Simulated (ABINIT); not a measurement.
# CaF2 (Fluorite) (Fm-3m) in ABINIT: further runs

One crystal, CaF2 (Fluorite), is run at these levels: revPBE, PBE, RPBE; tasks: equation of state, band structure.

Program: ABINIT 10.8.3 (patched build). These are calculated values, not measurements. Logs are shortened: lines on timing, memory, paths and dates and some standing lists are left out, and cuts for length are marked. The log counts tension as positive stress, the text compression.

### 1 The structure

It takes space group Fm-3m (No. 225, cubic). Conventional cell: a = 5.462 Å, b = 5.462 Å, c = 5.462 Å, α = 90.00°, β = 90.00°, γ = 90.00°. Ca (site symmetry m-3m) has 8 F at 2.37 Å as nearest neighbours. Around F (site symmetry -43m) lie 4 Ca at 2.37 Å.

### 2 Equation of state, revPBE

Input file run.abi:

```
# Datasets: one volume each
ndtset 7
getwfk -1
scalecart1 3*0.9795861087
scalecart2 3*0.9864848297
scalecart3 3*0.9932883884
scalecart4 3*1.0000000000
scalecart5 3*1.0066227096
scalecart6 3*1.0131594038
scalecart7 3*1.0196128224

# Pseudopotentials
pp_dirpath "./"
pseudos "Ca.GGA_PBE-JTH.xml, F.GGA_PBE-JTH.xml"

# Structure
acell 3.8622172388 3.8622172388 3.8622172388 Angstrom
rprim
     0.0000000000     0.7071067812     0.7071067812
     0.7071067812     0.0000000000     0.7071067812
     0.7071067812     0.7071067812     0.0000000000
ntypat 2
znucl 20 9
natom 3
typat 1 2 2
xred
     0.0000000000     0.0000000000     0.0000000000
     0.7500000000     0.7500000000     0.7500000000
     0.2500000000     0.2500000000     0.2500000000

# Plane-wave basis
ecut 23.0
pawecutdg 45.0

# k points
kptopt 1
ngkpt 8 8 8
nshiftk 1
shiftk 0.0 0.0 0.0

# Exchange and correlation
ixc 14

# Bands and occupations
nband 16
occopt 3
tsmear 0.05 eV

# SCF cycle
nstep 100
tolvrs 1.0e-9

# Output
iomode 3
prtwf 1
prtden 0
prteig 0
prtebands 0
enunit 1
```

Potentials or basis: JTH PAW PBE v2.0.

Command:

```
$ abinit run.abi > log 2>&1
```

run.abo:

```text
.Version 10.8.3 of ABINIT
 DATASET    1 : space group Fm -3 m (#225); Bravais cF (face-center cubic)
================================================================================
 Values of the parameters that define the memory need for DATASET  1.
     intxc =       0    ionmov =       0      iscf =      17    lmnmax =      18
     lnmax =       6     mgfft =      32  mpssoang =       3    mqgrid =    3001
     natom =       3  nloc_mem =       2    nspden =       1   nspinor =       1
    nsppol =       1      nsym =      48    n1xccc =       1    ntypat =       2
    occopt =       3   xclevel =       2
       mpw =        1374          nfft =       32768          nkpt =          29
 PAW method is used; the additional fine FFT grid is defined by:
   mgfftf=        45    nfftf =     91125
================================================================================
================================================================================
[... 71 lines left out ...]
 DATASET    7 : space group Fm -3 m (#225); Bravais cF (face-center cubic)
================================================================================
 Values of the parameters that define the memory need for DATASET  7.
     intxc =       0    ionmov =       0      iscf =      17    lmnmax =      18
     lnmax =       6     mgfft =      36  mpssoang =       3    mqgrid =    3001
     natom =       3  nloc_mem =       2    nspden =       1   nspinor =       1
    nsppol =       1      nsym =      48    n1xccc =       1    ntypat =       2
    occopt =       3   xclevel =       2
       mpw =        1545          nfft =       46656          nkpt =          29
 PAW method is used; the additional fine FFT grid is defined by:
   mgfftf=        48    nfftf =    110592
================================================================================
================================================================================

--------------------------------------------------------------------------------
------------- Echo of variables that govern the present computation ------------
--------------------------------------------------------------------------------
 -outvars: echo values of preprocessed input variables --------
            acell      7.2985328201E+00  7.2985328201E+00  7.2985328201E+00 Bohr
              amu      4.00780000E+01  1.89984032E+01
             ecut      2.30000000E+01 Hartree
           enunit           1
           getwfk          -1
              ixc          14
           jdtset        1    2    3    4    5    6    7
         kptrlatt        8    0    0      0    8    0      0    0    8
          kptrlen1     5.71963309E+01
          kptrlen2     5.75991352E+01
          kptrlen3     5.79963832E+01
          kptrlen4     5.83882626E+01
          kptrlen5     5.87749511E+01
          kptrlen6     5.91566173E+01
          kptrlen7     5.95334212E+01
            natom           3
            nband          16
           ndtset           7
            ngfft1         32      32      32
            ngfft2         32      32      32
            ngfft3         32      32      32
            ngfft4         32      32      32
            ngfft5         32      32      32
            ngfft6         32      32      32
            ngfft7         36      36      36
          ngfftdg1         45      45      45
          ngfftdg2         45      45      45
          ngfftdg3         45      45      45
          ngfftdg4         48      48      48
          ngfftdg5         48      48      48
          ngfftdg6         48      48      48
          ngfftdg7         48      48      48
             nkpt          29
            nstep         100
             nsym          48
           ntypat           2
           occopt           3
        pawecutdg      4.50000000E+01 Hartree
         pawxcdev           0
           prtden           0
        prtebands           0
           prteig           0
            rprim1     0.0000000000E+00  6.9267198023E-01  6.9267198023E-01
                       6.9267198023E-01  0.0000000000E+00  6.9267198023E-01
                       6.9267198023E-01  6.9267198023E-01  0.0000000000E+00
            rprim2     0.0000000000E+00  6.9755011263E-01  6.9755011263E-01
                       6.9755011263E-01  0.0000000000E+00  6.9755011263E-01
                       6.9755011263E-01  6.9755011263E-01  0.0000000000E+00
            rprim3     0.0000000000E+00  7.0236095512E-01  7.0236095512E-01
                       7.0236095512E-01  0.0000000000E+00  7.0236095512E-01
[... 23 lines left out ...]
                       1.3470450350E+00  1.3470450350E+00  1.3470450350E+00
           xangst3     0.0000000000E+00  0.0000000000E+00  0.0000000000E+00
                       4.0690058831E+00  4.0690058831E+00  4.0690058831E+00
                       1.3563352944E+00  1.3563352944E+00  1.3563352944E+00
           xangst4     0.0000000000E+00  0.0000000000E+00  0.0000000000E+00
                       4.0965000000E+00  4.0965000000E+00  4.0965000000E+00
                       1.3655000000E+00  1.3655000000E+00  1.3655000000E+00
           xangst5     0.0000000000E+00  0.0000000000E+00  0.0000000000E+00
                       4.1236299299E+00  4.1236299299E+00  4.1236299299E+00
                       1.3745433100E+00  1.3745433100E+00  1.3745433100E+00
           xangst6     0.0000000000E+00  0.0000000000E+00  0.0000000000E+00
                       4.1504074977E+00  4.1504074977E+00  4.1504074977E+00
[... 10 lines left out ...]
            xcart3     0.0000000000E+00  0.0000000000E+00  0.0000000000E+00
                       7.6893067238E+00  7.6893067238E+00  7.6893067238E+00
                       2.5631022413E+00  2.5631022413E+00  2.5631022413E+00
            xcart4     0.0000000000E+00  0.0000000000E+00  0.0000000000E+00
                       7.7412630748E+00  7.7412630748E+00  7.7412630748E+00
                       2.5804210249E+00  2.5804210249E+00  2.5804210249E+00
            xcart5     0.0000000000E+00  0.0000000000E+00  0.0000000000E+00
                       7.7925312121E+00  7.7925312121E+00  7.7925312121E+00
                       2.5975104040E+00  2.5975104040E+00  2.5975104040E+00
            xcart6     0.0000000000E+00  0.0000000000E+00  0.0000000000E+00
                       7.8431334816E+00  7.8431334816E+00  7.8431334816E+00
                       2.6143778272E+00  2.6143778272E+00  2.6143778272E+00
            xcart7     0.0000000000E+00  0.0000000000E+00  0.0000000000E+00
                       7.8930910927E+00  7.8930910927E+00  7.8930910927E+00
                       2.6310303642E+00  2.6310303642E+00  2.6310303642E+00
             xred      0.0000000000E+00  0.0000000000E+00  0.0000000000E+00
                       7.5000000000E-01  7.5000000000E-01  7.5000000000E-01
                       2.5000000000E-01  2.5000000000E-01  2.5000000000E-01
            znucl       20.00000    9.00000

================================================================================

 chkinp: Checking input parameters for consistency, jdtset=   1.

 chkinp: Checking input parameters for consistency, jdtset=   2.
[... 40 lines left out ...]
 getcut: wavevector=  0.0000  0.0000  0.0000  ngfft=  45  45  45
         ecut(hartree)=     45.000   => boxcut(ratio)=   2.03799

--- Pseudopotential description ------------------------------------------------
- pspini: atom type   1  psp file is ./Ca.GGA_PBE-JTH.xml
 Pseudopotential format is: paw10
 basis_size (lnmax)=  6 (lmn_size= 18), orbitals=   0   0   1   1   2   2
 Spheres core radius: rc_sph= 1.91415326
 Shapefunction is SIN type: shapef(r)=[sin(pi*r/rshp)/(pi*r/rshp)]**2
 Radius for shape functions =  1.70813664
 Compensation charge density is not taken into account in XC energy/potential

- pspini: atom type   2  psp file is ./F.GGA_PBE-JTH.xml
 Pseudopotential format is: paw10
 basis_size (lnmax)=  4 (lmn_size=  8), orbitals=   0   0   1   1
 Spheres core radius: rc_sph= 1.40288605
 Shapefunction is SIN type: shapef(r)=[sin(pi*r/rshp)/(pi*r/rshp)]**2
 Radius for shape functions =  1.20455331
 Compensation charge density is not taken into account in XC energy/potential

   6.63721049E+02                                ecore*ucvol(ha*bohr**3)
--------------------------------------------------------------------------------

[... 1123 lines left out ...]
 getcut: wavevector=  0.0000  0.0000  0.0000  ngfft=  36  36  36
         ecut(hartree)=     23.000   => boxcut(ratio)=   2.24080

 getcut : COMMENT -
  Note that boxcut > 2.2 ; recall that boxcut=Gcut(box)/Gcut(sphere) = 2
  is sufficient for exact treatment of convolution.
  Such a large boxcut is a waste : you could raise ecut
  e.g. ecut=   28.871746 Hartrees makes boxcut=2

 Fine grid specifications (used for densities):

 getcut: wavevector=  0.0000  0.0000  0.0000  ngfft=  48  48  48
         ecut(hartree)=     45.000   => boxcut(ratio)=   2.13599
--------------------------------------------------------------------------------
[... 150 lines left out ...]
-Cartesian components of stress tensor (GPa)         [Pressure=  4.5525E-01 GPa]
- sigma(1 1)= -4.55251005E-01  sigma(3 2)=  0.00000000E+00
- sigma(2 2)= -4.55251005E-01  sigma(3 1)=  0.00000000E+00
- sigma(3 3)= -4.55251005E-01  sigma(2 1)=  0.00000000E+00

== END DATASET(S) ==============================================================
================================================================================

 -outvars: echo values of variables after computation  --------
            acell      7.2985328201E+00  7.2985328201E+00  7.2985328201E+00 Bohr
           etotal1    -8.5998426912E+01
           etotal2    -8.6000409137E+01
           etotal3    -8.6001966192E+01
           etotal4    -8.6003126076E+01
           etotal5    -8.6003959923E+01
           etotal6    -8.6004488956E+01
           etotal7    -8.6004739800E+01
            fcart1     4.1610791857E-31  1.3870263952E-31 -4.1610791857E-31
                      -2.0805395929E-30  9.7091847667E-31 -1.2483237557E-30
                       1.6644316743E-30 -1.1096211162E-30  1.6644316743E-30
            fcart2     3.4433164816E-32 -3.4433164816E-32 -3.4433164816E-32
                       1.8938240649E-31  1.2051607686E-31 -1.8938240649E-31
                      -2.2381557130E-31 -8.6082912040E-32  2.2381557130E-31
            fcart3    -0.0000000000E+00 -0.0000000000E+00 -0.0000000000E+00
                      -0.0000000000E+00 -0.0000000000E+00 -0.0000000000E+00
                      -0.0000000000E+00 -0.0000000000E+00 -0.0000000000E+00
            fcart4    -2.5475846047E-32  4.2459743412E-32 -4.2459743412E-32
[... 52 lines left out ...]
           xangst3     0.0000000000E+00  0.0000000000E+00  0.0000000000E+00
                       4.0690058831E+00  4.0690058831E+00  4.0690058831E+00
                       1.3563352944E+00  1.3563352944E+00  1.3563352944E+00
           xangst4     0.0000000000E+00  0.0000000000E+00  0.0000000000E+00
                       4.0965000000E+00  4.0965000000E+00  4.0965000000E+00
                       1.3655000000E+00  1.3655000000E+00  1.3655000000E+00
           xangst5     0.0000000000E+00  0.0000000000E+00  0.0000000000E+00
                       4.1236299299E+00  4.1236299299E+00  4.1236299299E+00
                       1.3745433100E+00  1.3745433100E+00  1.3745433100E+00
           xangst6     0.0000000000E+00  0.0000000000E+00  0.0000000000E+00
                       4.1504074977E+00  4.1504074977E+00  4.1504074977E+00
                       1.3834691659E+00  1.3834691659E+00  1.3834691659E+00
           xangst7     0.0000000000E+00  0.0000000000E+00  0.0000000000E+00
                       4.1768439270E+00  4.1768439270E+00  4.1768439270E+00
                       1.3922813090E+00  1.3922813090E+00  1.3922813090E+00
             xred      0.0000000000E+00  0.0000000000E+00  0.0000000000E+00
                       7.5000000000E-01  7.5000000000E-01  7.5000000000E-01
                       2.5000000000E-01  2.5000000000E-01  2.5000000000E-01
 Calculation completed.
```

It took 2.5 min on 1 thread of Arm Neoverse V1, shared host; peak memory 0.16 GiB.

Results:

| Item | Value |
| --- | --- |
| Equilibrium volume | 14.55 Å³/atom (rough: see the caveat) |
| Bulk modulus | 64 GPa (rough) |

Energy against volume, from the lowest point:
```
volume (Å³/atom)  energy (meV/atom)
          12.764              57.26
          13.036              39.28
          13.308              25.16
          13.579              14.64
          13.851               7.07
          14.122               2.28
          14.394               0.00
```

Caveat: pressures at fixed basis lie under the slope of the energies; the minimum lies near or beyond the end of the volumes run; the PAW data sets were made with another functional, which shifts forces and pressure a little.

### 3 Band structure, PBE

Input file run.abi:

```
# Datasets: ground state, then fixed potential
ndtset 2

# Pseudopotentials
pp_dirpath "./"
pseudos "Ca.upf, F.upf"

# Structure
acell 3.8622172388 3.8622172388 3.8622172388 Angstrom
rprim
     0.0000000000     0.7071067812     0.7071067812
     0.7071067812     0.0000000000     0.7071067812
     0.7071067812     0.7071067812     0.0000000000
ntypat 2
znucl 20 9
natom 3
typat 1 2 2
xred
     0.0000000000     0.0000000000     0.0000000000
     0.7500000000     0.7500000000     0.7500000000
     0.2500000000     0.2500000000     0.2500000000

# Plane-wave basis
ecut 1142.878222 eV

# Exchange and correlation
ixc 11

# Bands and occupations
occopt 3
tsmear 0.00183747

# SCF cycle
nstep 100

# Output
iomode 3
prtwf 0
prteig 0
prtebands 0
prtden1 1

# Dataset 1
kptopt1 1
ngkpt1 8 8 8
nshiftk1 1
shiftk1 0.0 0.0 0.0
nband1 16
tolvrs1 1.0e-10

# Dataset 2: bands along G-X-W-K-G-L-U-W-L-K
iscf2 -2
getden2 1
nband2 20
nbdbuf2 2
tolwfr2 1.0e-12
kptopt2 -9
ndivsm2 6
prteig2 1
kptbounds2
     0.0000000000     0.0000000000     0.0000000000
     0.5000000000     0.0000000000     0.5000000000
     0.5000000000     0.2500000000     0.7500000000
     0.3750000000     0.3750000000     0.7500000000
     0.0000000000     0.0000000000     0.0000000000
     0.5000000000     0.5000000000     0.5000000000
     0.6250000000     0.2500000000     0.6250000000
     0.5000000000     0.2500000000     0.7500000000
     0.5000000000     0.5000000000     0.5000000000
     0.3750000000     0.3750000000     0.7500000000
```

Potentials or basis: PseudoDojo NC SR PBE v0.4.1 standard.

Command:

```
$ abinit run.abi > log 2>&1
```

run.abo:

```text
.Version 10.8.3 of ABINIT
 DATASET    1 : space group Fm -3 m (#225); Bravais cF (face-center cubic)
================================================================================
 Values of the parameters that define the memory need for DATASET  1.
     intxc =       0    ionmov =       0      iscf =       7    lmnmax =       6
     lnmax =       6     mgfft =      45  mpssoang =       3    mqgrid =    3001
     natom =       3  nloc_mem =       1    nspden =       1   nspinor =       1
    nsppol =       1      nsym =      48    n1xccc =    2501    ntypat =       2
    occopt =       3   xclevel =       2
       mpw =        3599          nfft =       91125          nkpt =          29
================================================================================
================================================================================

 DATASET    2 : space group Fm -3 m (#225); Bravais cF (face-center cubic)
================================================================================
 Values of the parameters that define the memory need for DATASET  2.
     intxc =       0    ionmov =       0      iscf =      -2    lmnmax =       6
     lnmax =       6     mgfft =      45  mpssoang =       3    mqgrid =    3001
     natom =       3  nloc_mem =       1    nspden =       1   nspinor =       1
    nsppol =       1      nsym =      48    n1xccc =    2501    ntypat =       2
    occopt =       3   xclevel =       2
       mpw =        3599          nfft =       91125          nkpt =         103
================================================================================
[... 1544 lines left out ...]
  -0.00883    0.01770    0.02627    0.03775    0.35735    0.40178    0.40539    0.42260
   0.44486    0.53679    0.58226    0.63380
 kpt# 102, nband= 20, wtk=  1.00000, kpt=  0.3875  0.3875  0.7250 (reduced coord)
  -1.27812   -0.68952   -0.67876   -0.58179   -0.57333   -0.56141   -0.04232   -0.01880
  -0.00946    0.01930    0.02757    0.03981    0.35493    0.40366    0.40381    0.42345
   0.44458    0.55085    0.58749    0.61551
 kpt# 103, nband= 20, wtk=  1.00000, kpt=  0.3750  0.3750  0.7500 (reduced coord)
  -1.27810   -0.69082   -0.67747   -0.58194   -0.57441   -0.56024   -0.04440   -0.01861
  -0.01038    0.02113    0.02844    0.04098    0.35314    0.40208    0.40560    0.42499
   0.44440    0.56238    0.58396    0.60956

== END DATASET(S) ==============================================================
================================================================================

 -outvars: echo values of variables after computation  --------
            acell      7.2985328201E+00  7.2985328201E+00  7.2985328201E+00 Bohr
           etotal1    -8.8285511593E+01
            fcart1    -1.7391510902E-29  1.7391510902E-29  1.7391510902E-29
                       8.6957554508E-30 -3.4783021803E-29  4.3478777254E-29
                       8.6957554508E-30  1.7391510902E-29 -6.0870288155E-29
            rprim      0.0000000000E+00  7.0710678120E-01  7.0710678120E-01
                       7.0710678120E-01  0.0000000000E+00  7.0710678120E-01
                       7.0710678120E-01  7.0710678120E-01  0.0000000000E+00
           strten1    -6.4319268697E-05 -6.4319268697E-05 -6.4319268697E-05
                       0.0000000000E+00  0.0000000000E+00  0.0000000000E+00
           xangst      0.0000000000E+00  0.0000000000E+00  0.0000000000E+00
                       4.0965000000E+00  4.0965000000E+00  4.0965000000E+00
                       1.3655000000E+00  1.3655000000E+00  1.3655000000E+00
             xred      0.0000000000E+00  0.0000000000E+00  0.0000000000E+00
                       7.5000000000E-01  7.5000000000E-01  7.5000000000E-01
                       2.5000000000E-01  2.5000000000E-01  2.5000000000E-01
 Calculation completed.
```

It took 3.6 min on 1 thread of Arm Neoverse V1, shared host; peak memory 0.19 GiB.

Results:

* Free energy: -2402.3712 eV
* Pressure: 1.9 GPa
* Band gap on the k mesh: 7.33 eV, indirect (least direct gap 7.59 eV)
* Band gap along the path: 7.33 eV, indirect (least direct gap 7.59 eV)
* Valence electrons inside the program's atomic spheres: Ca 7.57; F 7.07

Levels at the corners of the path, in eV from the valence-band top:
| point | band 9 | band 10 | band 11 | band 12 | band 13 | band 14 | band 15 | band 16 |
| --- | --- | --- | --- | --- | --- | --- | --- | --- |
| Γ | -2.09 | -0.25 | -0.25 | -0.25 | 7.33 | 9.19 | 9.19 | 11.23 |
| X | -1.64 | -0.36 | -0.36 | 0.00 | 8.14 | 9.54 | 10.10 | 10.88 |
| W | -1.03 | -1.03 | -0.28 | -0.09 | 8.46 | 9.76 | 9.95 | 9.95 |
| K | -1.49 | -0.64 | -0.44 | -0.10 | 8.40 | 9.73 | 9.83 | 10.35 |
| Γ | -2.09 | -0.25 | -0.25 | -0.25 | 7.33 | 9.19 | 9.19 | 11.23 |
| L | -1.28 | -1.23 | -0.83 | -0.83 | 9.40 | 9.40 | 9.77 | 10.77 |
| U | -1.49 | -0.64 | -0.44 | -0.10 | 8.40 | 9.73 | 9.83 | 10.35 |
| W | -1.03 | -1.03 | -0.28 | -0.09 | 8.46 | 9.76 | 9.95 | 9.95 |
| L | -1.28 | -1.23 | -0.83 | -0.83 | 9.40 | 9.40 | 9.77 | 10.77 |
| K | -1.49 | -0.64 | -0.44 | -0.10 | 8.40 | 9.73 | 9.83 | 10.35 |

(Continued in part 2 of 2.)
